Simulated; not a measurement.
# Li₂O: moving O off its site

Li₂O, Fm-3m, a = 4.619 Å (as given, not relaxed at this level: -2.0 GPa). The program: PBEsol, PAW, 420 eV, Γ-centred 8×8×8 mesh on 3 atoms, Gaussian smearing 0.05 eV; no spin polarisation.

```
CELL_PARAMETERS angstrom
0.00000 2.30950 2.30950
2.30950 0.00000 2.30950
2.30950 2.30950 0.00000
ATOMIC_POSITIONS crystal
Li 0.25000 0.25000 0.25000
Li 0.75000 0.75000 0.75000
O 0.00000 0.00000 0.00000
```

Atom 3 (O) moves by x along the unit vector (0.000, 0.000, 1.000), with its periodic images; all else is held. y is the free energy of the cell over the start, F the force along the path summed over the moved atoms. Symmetry makes y even in x.

| x (Å) | y (meV) | F (eV/Å) |
| --- | --- | --- |
| -0.3000 | ? | ? |
| -0.1500 | 54.6 | 0.72 |
| 0.0000 | 0.0 | 0.00 |
| 0.0375 | 3.4 | -0.18 |
| 0.0750 | 13.7 | -0.37 |
| 0.1125 | 30.8 | -0.55 |
| 0.1875 | 85.1 | -0.90 |
| 0.2250 | 122.2 | -1.07 |
| 0.2625 | 165.6 | -1.24 |

Problem. Fit y = c2 x² + c4 x⁴ to the energies of the other rows, give the force constant, and predict energy and force of the missing row.

Solution. Least squares on the rows shown. y = 2439.3 x² − 520.19 x⁴. The force constant is 2 c2 = 4.88 eV/Å², for the cell as given, at -2.0 GPa (for all images moving together, not for a lone atom). The force −dy/dx at the missing row is 1.41 eV/Å (computed 1.40). At x = -0.3000 the fit asked for gives 215.3 meV. The run gave 215.1 meV, so the fit is 0.2 meV too high, a small miss on the scale of the series.

Run times: 9 of the runs behind this (PBEsol single point; inputs of 3 atoms) took 0.52 to 1.2 s of wall time each (median 1.1 s), on one thread (processor not recorded). The program was a development build.
